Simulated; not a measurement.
The system is InCo3N.

```
CELL_PARAMETERS angstrom
3.82710 0.00000 0.00000
0.00000 3.82710 0.00000
0.00000 0.00000 3.82710
ATOMIC_POSITIONS crystal
In 0.00000 0.00000 0.00000
Co 0.00000 0.50000 0.50000
Co 0.50000 0.00000 0.50000
Co 0.50000 0.50000 0.00000
N 0.50000 0.50000 0.50000
```

The cell comes from a database or a generator and needn't be the stable form of this composition.

Alike in all runs: program unnamed; functional PBE; potentials or basis built-in PAW; cutoff 420 eV (not typed: the program's choice for these potentials); k mesh 7 × 7 × 7; occupations fermi-dirac, width 0.05 eV.

The same cell was started in several ways:

| start | free energy over the lowest (meV/atom) | net moment (μB) | site or absolute moments (μB) | gap |
| --- | --- | --- | --- | --- |
| collinear spin, ferrimagnetic start of up to 2 μB | 0.0 | 2.80 | In -0.03; Co +0.89; N +0.11 | none (metal or under the smearing width) |
| collinear spin, ferromagnetic start of up to 2 μB | 0.0 | 2.80 | In -0.03; Co +0.89; N +0.11 | none (metal or under the smearing width) |
| no spin polarisation | 37.9 | - | - | none (metal or under the smearing width) |
| collinear spin, antiferromagnetic start of up to 2 μB | 24.7 | -0.58 | In +0.00; Co +0.23, -1.02; N -0.02 | none (metal or under the smearing width) |
| collinear spin, random start of up to 1.77 μB | 0.0 | -2.80 | In +0.03; Co -0.89; N -0.11 | none (metal or under the smearing width) |

The spin-polarised runs without a constraint all converged, yet they end up to 25 meV/atom apart: a converged run can sit in a state that isn't the lowest. Allowing spin polarisation gains 38 meV/atom. A still lower state may exist.

Caveats: the starting moments weren't kept (some runs).

Run times: 5 timed runs behind this (PBE single point; inputs of 5 atoms) took 1.6 to 80 s of wall time each (median 12 s), on 2 threads of Arm Neoverse V1. Launch command: `dft run input.yaml --threads 2 --pin off --max-ram 5632MiB --backend cpu --events-out ev --progress --plain --runs-dir out`. The hosts were shared, so the times are rough. The program was a development build.
